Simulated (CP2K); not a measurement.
CuF2:

```
Cu F
1.0
     3.32000    0.00000    0.00000
     0.00000    4.54000    0.00000
    -2.78687    0.00000    4.55893
Cu F
2 4
Direct
  0.00000 0.50000 0.50000
  0.00000 0.00000 0.00000
  0.25600 0.20000 0.80000
  0.74400 0.70000 0.70000
  0.74400 0.80000 0.20000
  0.25600 0.30000 0.30000
```

```yaml
Program: CP2K 2026.2
Task: relaxation of cell and atoms
Functional: LDA
Potentials_or_basis: GTH_POTENTIALS Cu GTH-PADE-q11, F GTH-PADE-q7; TZVP-MOLOPT-PBE-GTH basis
Density_cutoff: 10204 eV
k_mesh: 7 × 5 × 5
Occupations: fermi-dirac, width 0.05 eV
Spin: no spin polarisation
```

At the start: pressure -5.0 GPa; volume 11.45 Å³/atom.

Question: Where does the relaxation end?

Answer: Over 21 steps the energy falls by 22.8 meV/atom and the volume is 10.68 Å³/atom (-6.8 %); space group P2_1/c (No. 14, to 0.05 Å).

The path:
```csv
step,energy change (eV),largest force (eV/Å),volume (Å³)
1,0.0000,0.1919,68.72
2,-0.0116,0.1807,68.41
3,-0.0733,0.1756,64.82
4,-0.0759,0.1557,65.18
5,-0.0797,0.1326,65.41
6,-0.0912,0.0679,65.64
7,-0.1083,0.0447,65.36
8,-0.1103,0.1118,63.23
9,-0.1297,0.0139,64.52
10,-0.1328,0.0142,64.22
11,-0.1329,0.0245,63.95
12,-0.1334,0.0154,64.08
13,-0.1335,0.0154,64.07
14,-0.1340,0.0149,63.98
15,-0.1347,0.0249,63.92
16,-0.1359,0.0466,63.87
17,-0.1361,0.0531,63.91
18,-0.1364,0.0564,64.01
19,-0.1366,0.0505,64.02
20,-0.1370,0.0363,64.07
21,-0.1370,0.0363,64.07
```

Final structure:
```
Cu F
1.0
     3.06631    0.00000    0.00000
     0.00000    4.55678    0.00000
    -3.00757    0.00000    4.58514
Cu F
2 4
Direct
  0.00000 0.50000 0.50000
  0.00000 0.00000 0.00000
  0.29421 0.20721 0.79968
  0.70579 0.70721 0.70032
  0.70579 0.79279 0.20032
  0.29421 0.29279 0.29968
```

Caveat: the basis of atomic orbitals isn't converged, which shifts pressures, moduli and gaps; the run has no spin polarisation.

Timing: the LDA cell relaxation behind this (6 atoms in its input) took 44 min on one thread of Arm Neoverse V2. Launch command: `OMP_NUM_THREADS=1 cp2k.psmp -i cuf2_vcrelax.inp -o cuf2_vcrelax.out`. The host was shared, so the time is rough.
